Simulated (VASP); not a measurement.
GaPt3:

```
Pt Ga
1.0
     3.90988    0.00000    0.00000
     0.00000    3.90988    0.00000
     0.00000    0.00000    3.90988
Pt Ga
3 1
Direct
  0.50000 0.00000 0.50000
  0.50000 0.50000 0.00000
  0.00000 0.50000 0.50000
  0.00000 0.00000 0.00000
```

The cell comes from a database or a generator and needn't be the stable form of this composition.

| Item | Value |
| --- | --- |
| Program | VASP 6.6.1 |
| Task | single point |
| Functional | PBE |
| Potentials or basis | VASP PAW PBE potentials, release 64 (Pt, Ga_d) |
| Cutoff | 520 eV |
| k mesh | 7 × 7 × 7 |
| Occupations | fermi-dirac, width 0.05 eV |
| Spin | no spin polarisation |

On this cell: pressure 5.5 GPa; largest force zero by symmetry; band gap on the k mesh none (metal or under the smearing width).

The same run follows on a disturbed copy (atoms moved at random, drawn with an rms of 0.05 Å):

```
CELL_PARAMETERS angstrom
3.90988 0.00000 0.00000
0.00000 3.90988 0.00000
0.00000 0.00000 3.90988
ATOMIC_POSITIONS crystal
Pt 0.49516 0.00550 0.51530
Pt 0.51459 0.49580 0.00197
Pt 0.00179 0.50656 0.49076
Ga 0.99929 0.00958 0.99352
```

What changes?

The energy (extrapolated to zero smearing) moves by +9.9 meV/atom; pressure 6.1 GPa; largest force 0.579 eV/Å; band gap on the k mesh none (metal or under the smearing width).

Forces on the atoms (eV/Å):
```
Pt   0.091 -0.316 -0.460
Pt  -0.421  0.380  0.115
Pt   0.226  0.092  0.193
Ga   0.104 -0.156  0.151
```

Stress tensor (GPa, compression positive):
```
 6.14 -0.01  0.50
-0.01  6.05  0.43
 0.50  0.43  6.22
```

Time and hardware: of two timed runs behind this (PBE single point; inputs of 4 atoms), the shorter took 25 s of wall time and the longer 3.4 min, on one MPI rank of Intel Xeon Platinum 8488C (Sapphire Rapids). Launch command: `mpirun -np 1 vasp_std > vasp.out`. The hosts were shared with other jobs, which can slow a run.
